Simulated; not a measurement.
**CsCaF3: the cell at several levels of theory**

One table from this session's results is given with a row withheld; the runs are named, their logs left out.

The runs shown are made with an electronic-structure code. PAW datasets, plane waves, zero pressure. Calculated at 0 K for a non-magnetic cell.

**The system as given**

Space group Pm-3m (No. 221), cubic; a = 4.521 Å in the conventional setting, 18.48 Å³ an atom. Around Cs lie 12 F at 3.20 Å; around Ca lie 6 F at 2.26 Å; around F lie 2 Ca at 2.26 Å and 4 Cs at 3.20 Å.

Coordinates:

```cif
data_structure
_symmetry_space_group_name_H-M 'Pm-3m'
_symmetry_Int_Tables_number 221
_cell_length_a 4.5205
_cell_length_b 4.5205
_cell_length_c 4.5205
_cell_angle_alpha 90.000
_cell_angle_beta 90.000
_cell_angle_gamma 90.000
_cell_volume 92.38
loop_
_atom_site_label
_atom_site_type_symbol
_atom_site_symmetry_multiplicity
_atom_site_Wyckoff_symbol
_atom_site_fract_x
_atom_site_fract_y
_atom_site_fract_z
_atom_site_occupancy
Cs1 Cs 1 a 0.00000 0.00000 0.00000 1
Ca1 Ca 1 b 0.50000 0.50000 0.50000 1
F1 F 3 c 0.00000 0.50000 0.50000 1
```

Set-up of the first run:

The input, input.yaml:

```yaml
crystal:
  lattice:
    - [4.52053103, 0.0, 0.0]
    - [0.0, 4.52053103, 0.0]
    - [0.0, 0.0, 4.52053103]
  atoms:
    - { symbol: Cs, position: [0.0, 0.0, 0.0] }
    - { symbol: Ca, position: [0.5, 0.5, 0.5] }
    - { symbol: F, position: [0.0, 0.5, 0.5] }
    - { symbol: F, position: [0.5, 0.0, 0.5] }
    - { symbol: F, position: [0.5, 0.5, 0.0] }
kpoints:
  mp_grid: { grid: [6, 6, 6] }
hamiltonian:
  xc: pbe
scf:
  occupations: { method: fermi_dirac, width: 0.02 }
relax:
  f_tol: 0.005
  cell: {}
output:
  write_density: true
  write_potential: true
  elf: true
  volumetric_format: npy
```

Command:

```bash
$ dft run input.yaml --threads 2 --pin off --max-ram 29491MiB --backend cpu --events-out ev --progress --plain --runs-dir out
```

Steps of the session up to this table: PBE: cell and atoms; Relaxing with r2SCAN; PBEsol: cell and atoms; Relaxing with LDA.

One of the session's tables, all rows but one given; the rest of the session is left out.

| level | a (Å) | volume (Å³/atom) |
| --- | --- | --- |
| PBE | 4.579 | 19.202 |
| r2SCAN | 4.516 | 18.421 |
| PBEsol | ? | ? |
| LDA | 4.408 | 17.130 |

Estimate the missing values for PBEsol.

The run gave: a (Å): 4.494; volume (Å³/atom): 18.150. In the column «a (Å)» it lies between LDA (4.408) and r2SCAN (4.516).

What this shows: The first relaxation changed the volume by +3.9 % from the start. The volume runs from LDA (least) to PBE (most), a spread of 12.1 %, or 3.9 % in length if all axes shared it alike.

Wall time of the runs with 5 atoms in the input: PBEsol relaxation, 6.5 s; LDA relaxation, 6.6 s; PBE relaxation, 6.7 s; r2SCAN relaxation, 12 s. They ran on 2 threads of AMD EPYC 7R13 (Zen 3). This isn't a like-for-like benchmark. The hosts were shared with other jobs. The program was a development build.
